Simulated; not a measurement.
# NaMo₃Se₃: ⁹⁷Mo nuclear quadrupole resonance

Cell: a Materials Project structure (computed, not necessarily an observed phase).

```cif
data_NaMo3Se3
_symmetry_space_group_name_H-M 'P6_3/m'
_symmetry_Int_Tables_number 176
_cell_length_a 8.7780
_cell_length_b 8.7780
_cell_length_c 4.4853
_cell_angle_alpha 90.000
_cell_angle_beta 90.000
_cell_angle_gamma 120.000
loop_
_atom_site_label
_atom_site_type_symbol
_atom_site_symmetry_multiplicity
_atom_site_Wyckoff_symbol
_atom_site_fract_x
_atom_site_fract_y
_atom_site_fract_z
Na Na 2 c 0.3333 0.6667 0.2500
Mo Mo 6 h 0.1476 0.1911 0.2500
Se Se 6 h 0.9136 0.2950 0.2500
```

One atom of each set is listed.

The numbers come from a DFT calculation (r2SCAN, plane waves and PAW, scalar-relativistic, 500 eV cutoff, Γ-centred 4×4×7 k-points, Fermi–Dirac smearing 0.05 eV).

⁹⁷Mo: I = 5/2, Q = 255.0 mb (year-2017 value). Static lattice, zero field.

(1) Predict the zero-field ⁹⁷Mo lines of each site.

(2) And for Mo-95 (I = 5/2, Q = -22.00 mb) on Mo?

## Answers

(1) For I = 5/2 and η = 0 the lines are 3|C_Q|/20 and twice that; η pulls their ratio below 2. At large η the states mix, and weaker lines appear at sums of the main ones; lines under 5 % of the strongest are left out.

| site | atoms | V_zz (10²¹ V/m²) | C_Q (MHz) | η | line frequencies (MHz) |
| --- | --- | --- | --- | --- | --- |
| Mo | 6 | -6.53 | -40.2 | 0.81 | 9.37, 11.0, 20.3 |

(2) C_Q scales with Q to 3.47 MHz, with lines at 0.808, 0.947, 1.76 MHz.

Without spin–orbit coupling (the program notes it for Mo) the gradients can shift by some per cent, and by up to a factor of two, as the program warns.

Cost: the run behind this (14 atoms in its input) needed 51 s of wall time on one thread of Intel Xeon 6975P-C (Granite Rapids). The command was `dft run input.yaml --threads 1 --pin off --max-ram 2560MiB --backend cpu --events-out ev --progress --plain --runs-dir out`. The host was shared, and the program was a development build.
